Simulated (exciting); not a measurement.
# TaW (Cmmm) in exciting: reference runs

Reference runs on TaW: the cell as given, and energy against volume gives the equilibrium volume and stiffness.

Everything below comes from runs of exciting sodium. Logs are shortened: lines on timing, memory, paths and dates and some standing lists are left out, and cuts for length are marked.

## Step 1: The crystal as given

It takes space group Cmmm (No. 65, orthorhombic). Conventional cell: a = 3.228 Å, b = 4.614 Å, c = 4.521 Å, α = 90.00°, β = 90.00°, γ = 90.00°. W (site symmetry mmm) has 4 Ta at 2.78 Å and 4 W at 2.82 Å as nearest neighbours. Ta (site symmetry mmm) has 4 W at 2.78 Å and 4 Ta at 2.82 Å as nearest neighbours.

The cell comes from a database or a generator and needn't be the stable form of this composition.

## Step 2: Single point, PBEsol

input.xml reads:

```xml
<input>
  <title>TaW</title>
  <structure speciespath="./" tshift="false">
    <crystal scale="1">
      <basevect>3.050261342974 -4.359646357528 0.000000000000</basevect>
      <basevect>3.050261342974 4.359646357528 0.000000000000</basevect>
      <basevect>0.000000000000 0.000000000000 8.544204695218</basevect>
    </crystal>
    <species speciesfile="W.xml" rmt="2.3">
      <atom coord="0.500000000000 0.500000000000 0.500000000000"/>
    </species>
    <species speciesfile="Ta.xml" rmt="2.3">
      <atom coord="0.000000000000 0.000000000000 0.000000000000"/>
    </species>
  </structure>
  <groundstate do="fromscratch" ngridk="10 10 6" rgkmax="9" gmaxvr="14" lmaxapw="10" lmaxmat="10" lmaxvr="8" xctype="GGA_PBE_SOL" stype="Fermi Dirac" swidth="0.00183747" nempty="18" ValenceRelativity="iora*" epsengy="1e-05" epspot="1e-05" maxscl="60" tforce="true" outputlevel="normal"/>
</input>
```

Potentials or basis: all-electron LAPW+lo, shipped species files, valence relativity iora*.

Run with:

```sh
OMP_NUM_THREADS=1 exciting_smp
```

INFO.OUT:

```text
================================================================================
EXCITING SODIUM started
[... 10 lines left out ...]

 Lattice vectors (cartesian) :
      3.0502613430     -4.3596463575      0.0000000000
      3.0502613430      4.3596463575      0.0000000000
      0.0000000000      0.0000000000      8.5442046952

 Reciprocal lattice vectors (cartesian) :
      1.0299421264     -0.7206072227      0.0000000000
      1.0299421264      0.7206072227     -0.0000000000
     -0.0000000000      0.0000000000      0.7353739208

 Unit cell volume                           :     227.2427062531
 Brillouin zone volume                      :       1.0915651267

 Species :    1 (W)
     parameters loaded from                 :    W.xml
     name                                   :    tungsten
     nuclear charge                         :     -74.00000000
     electronic charge                      :      74.00000000
     atomic mass                            :  335119.81910000
     muffin-tin radius                      :       2.30000000
     # of radial points in muffin-tin       :     450

     atomic positions (lattice) :
       1 :   0.50000000  0.50000000  0.50000000

 Species :    2 (Ta)
     parameters loaded from                 :    Ta.xml
     name                                   :    tantalum
     nuclear charge                         :     -73.00000000
     electronic charge                      :      73.00000000
     atomic mass                            :  329847.84330000
     muffin-tin radius                      :       2.30000000
     # of radial points in muffin-tin       :     450

     atomic positions (lattice) :
       1 :   0.00000000  0.00000000  0.00000000

 Total number of atoms per unit cell        :       2

 Spin treatment                             :    spin-unpolarised

 Number of Bravais lattice symmetries       :       8
 Number of crystal symmetries               :       8

 k-point grid                               :      10   10    6
 Total number of k-points                   :     124
 k-point set is reduced with crystal symmetries

 R^MT_min * |G+k|_max (rgkmax)              :       9.00000000
 Species with R^MT_min                      :       1 (W)
 Maximum |G+k| for APW functions            :       3.91304348
 Maximum |G| for potential and density      :      14.00000000

 G-vector grid sizes                        :      24    24    40
 Total number of G-vectors                  :   10541

 Maximum angular momentum used for
     APW functions                          :      10
     computing H and O matrix elements      :      10
     potential and density                  :       8
     inner part of muffin-tin               :       2

 Total nuclear charge                       :    -147.00000000
 Total electronic charge                    :     147.00000000
 Total core charge                          :      92.00000000
 Total valence charge                       :      55.00000000

 Number of empty states                     :      18
 Total number of valence states             :      46

 Maximum Hamiltonian size                   :     303
 Maximum number of plane-waves              :     249
 Total number of local-orbitals             :      54

 Exchange-correlation type                  :      22
     PBEsol, Phys. Rev. Lett. 100, 136406 (2008)
     Generalised gradient approximation (GGA)

 Smearing scheme                            :    Fermi-Dirac
 Smearing width                             :       0.00183747

 Using multisecant Broyden potential mixing
[... 6 lines left out ...]
* Groundstate module started                                                   *
********************************************************************************
 Output level for this task is set to normal

++++++++++++++++++++++++++++++++++++++++++++++++++++++++++++++++++++++++++++++++
[... 5 lines left out ...]
+ SCF iteration number :    1                                                  +
[... 38 lines left out ...]
 Total energy                               :    -31782.88414963
 _______________________________________________________________
 Fermi energy                               :         0.50742448
 Kinetic energy                             :     35741.88908115
 Coulomb energy                             :    -66891.21793949
 Exchange energy                            :      -623.55514069
 Correlation energy                         :       -10.00015059

 DOS at Fermi energy (states/Ha/cell)       :        47.49002724

 Electron charges :
     core                                   :        92.00000000
     core leakage                           :         0.00001421
     valence                                :        55.00000000
     interstitial                           :         5.45072374
     charge in muffin-tin spheres :
                  atom     1     W          :        71.26853473
                  atom     2    Ta          :        70.28074153
     total charge in muffin-tins            :       141.54927626
     total charge                           :       147.00000000

 RMS change in effective potential (target) :  0.290062E-08  ( 0.100000E-04)
 Absolute change in total energy   (target) :  0.105523E-06  ( 0.100000E-04)
 Charge distance                   (target) :  0.296583E-09  ( 0.100000E-04)
 Abs. change in max-nonIBS-force   (target) :   0.00000      ( 0.500000E-04)

++++++++++++++++++++++++++++++++++++++++++++++++++++++++++++++++++++++++++++++++
| Convergency criteria checked for the last 2 iterations                       +
| Convergence targets achieved. Performing final SCF iteration                 +
++++++++++++++++++++++++++++++++++++++++++++++++++++++++++++++++++++++++++++++++
 Total energy                               :    -31782.88414790
 _______________________________________________________________
 Fermi energy                               :         0.50742448
 Kinetic energy                             :     35741.88908194
 Coulomb energy                             :    -66891.21793860
 Exchange energy                            :      -623.55514065
 Correlation energy                         :       -10.00015059

 DOS at Fermi energy (states/Ha/cell)       :        47.49002563

 Electron charges :
     core                                   :        92.00000000
     core leakage                           :         0.00001421
     valence                                :        55.00000000
     interstitial                           :         5.45072373
     charge in muffin-tin spheres :
                  atom     1     W          :        71.26853473
                  atom     2    Ta          :        70.28074153
     total charge in muffin-tins            :       141.54927627
     total charge                           :       147.00000000

++++++++++++++++++++++++++++++++++++++++++++++++++++++++++++++++++++++++++++++++
+ Self-consistent loop stopped                                                 +
++++++++++++++++++++++++++++++++++++++++++++++++++++++++++++++++++++++++++++++++
 STATE.OUT is written

--------------------------------------------------------------------------------
- Writing atomic positions and forces                                          -
--------------------------------------------------------------------------------

 Atomic positions (lattice) :
 atom     1   W  :     0.50000000    0.50000000    0.50000000
 atom     2  Ta  :     0.00000000    0.00000000    0.00000000

 Total atomic forces including IBS (cartesian) :
 atom     1   W  :     0.00000000    0.00000000    0.00000000
 atom     2  Ta  :     0.00000000    0.00000000    0.00000000

 Atomic force components including IBS (cartesian) :
 atom     1   W  :     0.00000000    0.00000000    0.00000000   HF force
                 :     0.00000000    0.00000000    0.00000000   core correction
                 :     0.00000000    0.00000000    0.00000000   IBS correction
 atom     2  Ta  :     0.00000000    0.00000000    0.00000000   HF force
                 :     0.00000000    0.00000000    0.00000000   core correction
                 :     0.00000000    0.00000000    0.00000000   IBS correction

********************************************************************************
* Groundstate module stopped                                                   *
********************************************************************************

--------------------------------------------------------------------------------
- CAUTION! Warnings have been written in file WARNING.OUT !                    -
--------------------------------------------------------------------------------
================================================================================
| EXCITING SODIUM stopped                                                      =
================================================================================
```

It took 8.2 min on 1 thread of Intel Xeon at 2.50GHz (Skylake/Cascade Lake), shared host; peak memory 0.14 GiB.

Results:

| Item | Value |
| --- | --- |
| Free energy | -864856.3505 eV |
| Band gap on the k mesh | none (metal or under the smearing width) |
| All electrons inside the program's atomic spheres | W 71.27; Ta 70.28 (radii W 2.3, Ta 2.3 bohr) |

Caveat: the log's total energy holds no entropy term; the free energy is that total less TS from the occupations.

## Step 3: Equation of state, PBEsol, 15.83 Å³/atom (volume scaled by 0.94)

input.xml reads:

```xml
<input>
  <title>TaW</title>
  <structure speciespath="./" tshift="false">
    <crystal scale="1">
      <basevect>2.987993639601 -4.270649010836 0.000000000000</basevect>
      <basevect>2.987993639601 4.270649010836 0.000000000000</basevect>
      <basevect>0.000000000000 0.000000000000 8.369784229449</basevect>
    </crystal>
    <species speciesfile="W.xml" rmt="2.3">
      <atom coord="0.500000000000 0.500000000000 0.500000000000"/>
    </species>
    <species speciesfile="Ta.xml" rmt="2.3">
      <atom coord="0.000000000000 0.000000000000 0.000000000000"/>
    </species>
  </structure>
  <groundstate do="fromscratch" ngridk="10 10 6" rgkmax="9" gmaxvr="14" lmaxapw="10" lmaxmat="10" lmaxvr="8" xctype="GGA_PBE_SOL" stype="Fermi Dirac" swidth="0.00183747" nempty="18" ValenceRelativity="iora*" epsengy="1e-05" epspot="1e-05" maxscl="60" outputlevel="normal"/>
</input>
```

Potentials or basis: all-electron LAPW+lo, shipped species files, valence relativity iora*.

Run with:

```sh
OMP_NUM_THREADS=1 exciting_smp
```

It took 7 min on 1 thread of Intel Xeon at 2.50GHz (Skylake/Cascade Lake), shared host; peak memory 0.14 GiB.

The run converged. Its results:

```yaml
Free_energy: -864856.3108 eV
Band_gap_on_the_k_mesh: none (metal or under the smearing width)
All_electrons_inside_the_program's_atomic_spheres: W 71.37; Ta 70.39 (radii W 2.3, Ta 2.3 bohr)
```

Caveat: the log's total energy holds no entropy term; the free energy is that total less TS from the occupations.

## Step 4: Equation of state, PBEsol, 16.16 Å³/atom (volume scaled by 0.96)

Changes to input.xml since step 3:

```diff
@@ -4,5 +4,5 @@
     <crystal scale="1">
-      <basevect>2.987993639601 -4.270649010836 0.000000000000</basevect>
-      <basevect>2.987993639601 4.270649010836 0.000000000000</basevect>
-      <basevect>0.000000000000 0.000000000000 8.369784229449</basevect>
+      <basevect>3.009036541621 -4.300724994783 0.000000000000</basevect>
+      <basevect>3.009036541621 4.300724994783 0.000000000000</basevect>
+      <basevect>0.000000000000 0.000000000000 8.428728313883</basevect>
     </crystal>
```

Run with:

```sh
OMP_NUM_THREADS=1 exciting_smp
```

Run time: 6.9 min. Hardware: 1 thread of Intel Xeon at 2.50GHz (Skylake/Cascade Lake), shared host; peak memory 0.14 GiB.

It converged, with:

```
Free energy                                       : -864856.3488 eV
Band gap on the k mesh                            : none (metal or under the smearing width)
All electrons inside the program's atomic spheres : W 71.34; Ta 70.35 (radii W 2.3, Ta 2.3 bohr)
```

Caveat: the log's total energy holds no entropy term; the free energy is that total less TS from the occupations.

## Step 5: Equation of state, PBEsol, 16.50 Å³/atom (volume scaled by 0.98)

Changes to input.xml since step 4:

```diff
@@ -4,5 +4,5 @@
     <crystal scale="1">
-      <basevect>3.009036541621 -4.300724994783 0.000000000000</basevect>
-      <basevect>3.009036541621 4.300724994783 0.000000000000</basevect>
-      <basevect>0.000000000000 0.000000000000 8.428728313883</basevect>
+      <basevect>3.029789173582 -4.330386104288 0.000000000000</basevect>
+      <basevect>3.029789173582 4.330386104288 0.000000000000</basevect>
+      <basevect>0.000000000000 0.000000000000 8.486859311716</basevect>
     </crystal>
```

Run with:

```sh
OMP_NUM_THREADS=1 exciting_smp
```

It took 6.8 min on 1 thread of Intel Xeon at 2.50GHz (Skylake/Cascade Lake), shared host; peak memory 0.14 GiB.

It converged, with:

* Free energy: -864856.3611 eV
* Band gap on the k mesh: none (metal or under the smearing width)
* All electrons inside the program's atomic spheres: W 71.30; Ta 70.31 (radii W 2.3, Ta 2.3 bohr)

Caveat: the log's total energy holds no entropy term; the free energy is that total less TS from the occupations.

## Step 6: Equation of state, PBEsol, 16.84 Å³/atom

Changes to input.xml since step 5:

```diff
@@ -4,5 +4,5 @@
     <crystal scale="1">
-      <basevect>3.029789173582 -4.330386104288 0.000000000000</basevect>
-      <basevect>3.029789173582 4.330386104288 0.000000000000</basevect>
-      <basevect>0.000000000000 0.000000000000 8.486859311716</basevect>
+      <basevect>3.050261342974 -4.359646357528 0.000000000000</basevect>
+      <basevect>3.050261342974 4.359646357528 0.000000000000</basevect>
+      <basevect>0.000000000000 0.000000000000 8.544204695218</basevect>
     </crystal>
```

Potentials or basis: all-electron LAPW+lo, shipped species files, valence relativity iora*.

Run with:

```sh
OMP_NUM_THREADS=1 exciting_smp
```

It took 6.7 min on 1 thread of Intel Xeon at 2.50GHz (Skylake/Cascade Lake), shared host; peak memory 0.14 GiB.

The run converged. Its results:

```
Free energy                                       : -864856.3505 eV
Band gap on the k mesh                            : none (metal or under the smearing width)
All electrons inside the program's atomic spheres : W 71.27; Ta 70.28 (radii W 2.3, Ta 2.3 bohr)
```

Caveat: the log's total energy holds no entropy term; the free energy is that total less TS from the occupations.

## Step 7: Equation of state, PBEsol, 17.17 Å³/atom (volume scaled by 1.02)

Changes to input.xml since step 6:

```diff
@@ -4,5 +4,5 @@
     <crystal scale="1">
-      <basevect>3.050261342974 -4.359646357528 0.000000000000</basevect>
-      <basevect>3.050261342974 4.359646357528 0.000000000000</basevect>
-      <basevect>0.000000000000 0.000000000000 8.544204695218</basevect>
+      <basevect>3.070462337990 -4.388519029074 0.000000000000</basevect>
+      <basevect>3.070462337990 4.388519029074 0.000000000000</basevect>
+      <basevect>0.000000000000 0.000000000000 8.600790481384</basevect>
     </crystal>
```

Run with:

```sh
OMP_NUM_THREADS=1 exciting_smp
```

Wall time 7 min (1 thread of Intel Xeon at 2.50GHz (Skylake/Cascade Lake), shared host); peak memory 0.14 GiB.

The run converged. Its results:

- Free energy: -864856.3203 eV
- Band gap on the k mesh: none (metal or under the smearing width)
- All electrons inside the program's atomic spheres: W 71.24; Ta 70.25 (radii W 2.3, Ta 2.3 bohr)

Caveat: the log's total energy holds no entropy term; the free energy is that total less TS from the occupations.

## Step 8: Equation of state, PBEsol, 17.51 Å³/atom (volume scaled by 1.04)

Changes to input.xml since step 7:

```diff
@@ -4,5 +4,5 @@
     <crystal scale="1">
-      <basevect>3.070462337990 -4.388519029074 0.000000000000</basevect>
-      <basevect>3.070462337990 4.388519029074 0.000000000000</basevect>
-      <basevect>0.000000000000 0.000000000000 8.600790481384</basevect>
+      <basevect>3.090400963808 -4.417016704501 0.000000000000</basevect>
+      <basevect>3.090400963808 4.417016704501 0.000000000000</basevect>
+      <basevect>0.000000000000 0.000000000000 8.656641335108</basevect>
     </crystal>
```

Run with:

```sh
OMP_NUM_THREADS=1 exciting_smp
```

Run time: 6.9 min. Hardware: 1 thread of Intel Xeon at 2.50GHz (Skylake/Cascade Lake), shared host; peak memory 0.14 GiB.

Results (log left out):

- Free energy: -864856.2716 eV
- Band gap on the k mesh: none (metal or under the smearing width)
- All electrons inside the program's atomic spheres: W 71.21; Ta 70.22 (radii W 2.3, Ta 2.3 bohr)

Caveat: the log's total energy holds no entropy term; the free energy is that total less TS from the occupations.

## Step 9: Equation of state, PBEsol, 17.85 Å³/atom (volume scaled by 1.06)

Changes to input.xml since step 8:

```diff
@@ -4,5 +4,5 @@
     <crystal scale="1">
-      <basevect>3.090400963808 -4.417016704501 0.000000000000</basevect>
-      <basevect>3.090400963808 4.417016704501 0.000000000000</basevect>
-      <basevect>0.000000000000 0.000000000000 8.656641335108</basevect>
+      <basevect>3.110085576988 -4.445151327447 0.000000000000</basevect>
+      <basevect>3.110085576988 4.445151327447 0.000000000000</basevect>
+      <basevect>0.000000000000 0.000000000000 8.711780664616</basevect>
     </crystal>
```

Potentials or basis: all-electron LAPW+lo, shipped species files, valence relativity iora*.

Run with:

```sh
OMP_NUM_THREADS=1 exciting_smp
```

It took 7.2 min on 1 thread of Intel Xeon at 2.50GHz (Skylake/Cascade Lake), shared host; peak memory 0.14 GiB.

The run converged. Its results:

* Free energy: -864856.2058 eV
* Band gap on the k mesh: none (metal or under the smearing width)
* All electrons inside the program's atomic spheres: W 71.18; Ta 70.19 (radii W 2.3, Ta 2.3 bohr)

Caveat: the log's total energy holds no entropy term; the free energy is that total less TS from the occupations.

## Step 10: Equation of state, PBEsol

Potentials or basis: all-electron LAPW+lo, shipped species files, valence relativity iora*.

This step only gathers the single runs of the series.

What came out:

```yaml
Equilibrium_volume: 16.51 Å³/atom
Bulk_modulus_at_fixed_shape_and_positions: 263 GPa
Pressure_derivative_of_the_bulk_modulus: "4.2 (rough: it moves with the points fitted)"
```

Energy against volume, from the lowest point:
```csv
volume (Å³/atom),energy (meV/atom)
15.827,25.16
16.163,6.18
16.500,0.00
16.837,5.33
17.174,20.42
17.510,44.76
17.847,77.67
```

Caveat: the cell was scaled at fixed shape and fractional positions, which overstates the stiffness of a crystal with free parameters, most of all of layers and chains. Spin-orbit coupling is left out, which matters for the levels of Ta, W.
